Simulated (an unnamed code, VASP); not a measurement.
**One calculation of H3OF, two programs**

```
H O F
1.0
     6.21000    0.00000    0.00000
     0.00000    4.17200    0.00000
     0.00000    0.00000    6.19500
H O F
12 4 4
Direct
  0.38828 0.45402 0.26463
  0.11172 0.54598 0.76463
  0.88828 0.04598 0.23537
  0.61172 0.95402 0.73537
  0.61172 0.54598 0.73537
  0.88828 0.45402 0.23537
  0.11172 0.95402 0.76463
  0.38828 0.04598 0.26463
  0.30269 0.25000 0.04761
  0.19731 0.75000 0.54761
  0.80269 0.25000 0.45239
  0.69731 0.75000 0.95239
  0.41377 0.25000 0.17273
  0.08623 0.75000 0.67273
  0.91377 0.25000 0.32727
  0.58623 0.75000 0.82727
  0.35184 0.75000 0.37713
  0.14816 0.25000 0.87713
  0.85184 0.75000 0.12287
  0.64816 0.25000 0.62287
```

Alike in both runs: functional PBE; k mesh 3 × 5 × 3; occupations fermi-dirac, width 0.02 eV; no spin polarisation.

The unnamed code relaxed the structure, and its values are those at the end. VASP's run is a single point on that final structure, the one shown.

|  | VASP | unnamed code |
| --- | --- | --- |
| version | VASP 6.6.1 | unnamed code |
| potentials or method | VASP PAW PBE potentials, release 64 (H, O, F) | plane-wave PAW, scalar-relativistic |
| plane-wave cutoff (eV) | 520 | 420 |
| valence electrons in the cell | 64 | 64 |

The unnamed code gave:

- gap on the k mesh at the Fermi level (eV): 6.89
- pressure (GPa): 1.4
- rms of the force components (eV/Å): 0.004

**Question.** What did VASP give for the same quantities?

**Answer.** gap on the k mesh at the Fermi level (eV): 6.87; pressure (GPa): 1.1; rms of the force components (eV/Å): 0.029.

The unnamed code warned: «stress_scf_threshold_loose».

As with any semilocal functional, this PBE gap is likely too small.

Cost of the runs:

|  | unnamed code | VASP |
| --- | --- | --- |
| wall time | 21 s | not given |
| run on | 1 thread | 1 core |
| processor | Intel Xeon 6975P-C (Granite Rapids) | AMD EPYC 9R14 (Zen 4) |
| launch command | `dft run input.yaml --threads 1 --pin off --max-ram 3072MiB --backend cpu --events-out ev --progress --plain --runs-dir out` | `mpirun -np 1 vasp_std > vasp.out` |

Each run was timed once on a shared host, so it is rough. The unnamed code's time covers its whole relaxation, of 6 steps. The unnamed code was a development build. These times show the scale of the cost.
